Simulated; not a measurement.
**LaNiO3**

Level of theory: DFT, PBE, scalar-relativistic, collinear spin; plane waves to 420 eV with PAW datasets, Γ-centred 6×6×6 mesh, 0.05 eV Gaussian smearing. The datasets are the program's generated set soft_2.

```
La Ni O
1.0
     2.75203    1.58888    4.36956
    -2.75203    1.58888    4.36956
     0.00000   -3.17777    4.36956
La Ni O
2 2 6
Direct
  0.25000 0.25000 0.25000
  0.75000 0.75000 0.75000
  0.00000 0.00000 0.00000
  0.50000 0.50000 0.50000
  0.80709 0.69291 0.25000
  0.25000 0.80709 0.69291
  0.69291 0.25000 0.80709
  0.19291 0.30709 0.75000
  0.75000 0.19291 0.30709
  0.30709 0.75000 0.19291
```

The chain of runs began from a cell as deposited in COD, expanded in volume.

Magnetic state: ferromagnetic, site spin moments Ni 0.36 μB.

The run above is the reference. The same cell was run again with other input settings; several of them aren't fit for production, so the rows show the settings' effect and aren't properties of the material.

| keys changed | outcome | ΔE (meV/atom) | P (GPa) | gap on the mesh (eV) | cell moment (μB) | largest force component (eV/Å) | SCF iterations | rough core-seconds | new warnings |
| --- | --- | --- | --- | --- | --- | --- | --- | --- | --- |
| none (reference) | converged | 0.0 | 0.0 | metal | 0.88 | 0.000 | – | – | – |
| hamiltonian.hubbard: {"sites": [{"species": "La", "l": "f", "u_eff": 8.0}], "double_counting": "fll"} | converged | – | 2.8 | metal | 0.87 | 0.111 | 37 | 110 | filled band counts differ across k points; given moment on shells |
| scf.occupations.method: "gaussian" → "fermi_dirac" | converged | 0.2 | 0.0 | metal | 0.92 | 0.005 | 12 | 40 | given moment on shells |
| scf.algorithm: "direct_min"; scf.occupations.width: 0.05 → null; scf.occupations.method: "gaussian" → "tetrahedron"; scf.mixing.preconditioner: "kerker_dos" | refused | – | – | – | – | – | 0 | 0.1 | – |
| hamiltonian.xc: "pbe" → "lda"; scf.occupations.width: 0.05 → 0.2 | converged | – | -13.5 | metal | 0.00 | 0.046 | 36 | 110 | given moment on shells; seeded moment not kept |
| basis.ecutwfc: 420 → "29.4 Ry" | converged | 5.2 | 0.0 | metal | 0.88 | 0.001 | 13 | 50 | cutoff below recommended; given moment on shells |
| basis.xc_grid: 1 | converged | 0.0 | 0.0 | metal | 0.88 | 0.000 | 13 | 60 | given moment on shells |

ΔE is the energy with the smearing extrapolated to zero. It is left out where the change alters the Hamiltonian or the spin treatment. The varied runs start from atomic densities (corrected by the program's trained start where that serves), with the default search for lower states unless a row changes it, while the reference went on from a saved state, so a magnet may end in another state whatever the setting.

- Message for «scf.algorithm: "direct_min"; scf.occupations.width: 0.05 → null; scf.occupations.method: "gaussian" → "tetrahedron"; scf.mixing.preconditioner: "kerker_dos"»: inconsistent input (scf.algorithm, scf.occupations.method): direct minimisation with tetrahedron occupations — the free energy that is minimised is that of smeared or fixed occupations, and a tetrahedron fill has neither; use a smearing scheme or fixed occupations, or the default algorithm without …

(1) What happens with these changes: hamiltonian.xc: "pbe" → "revpbe"?

(2) What happens with these changes: hamiltonian.dispersion: "d3bj"?

Answers:

(1) outcome converged, P (GPa) 3.5, gap on the mesh (eV) metal, cell moment (μB) 0.89, largest force component (eV/Å) 0.017, SCF iterations 17, rough core-seconds 70, new warnings given moment on shells.

(2) outcome converged, P (GPa) -3.6, gap on the mesh (eV) metal, cell moment (μB) 0.88, largest force component (eV/Å) 0.003, SCF iterations 13, rough core-seconds 50, new warnings given moment on shells.

The pair part of a dispersion correction pulls inward (a three-body part mostly pushes out), and in metals and ionic crystals with large ions it often overbinds.

1 further run (cut off, refused for memory, with changed atoms or starts, or in doubt) is left out.

Of the reference: For elements this heavy, spin–orbit coupling would shift levels and gaps; it isn't included here. The run wasn't fully tested for a lower electronic state. Site moments are of spin, integrated over atomic spheres. Compounds of this kind are often insulators, so the metal found may come from the functional, which lacks a U or exact exchange, or from the structure.

Hardware used for the timed runs behind this: 4 threads of Arm Neoverse V2. The hosts were shared with other jobs. The program was a development build.
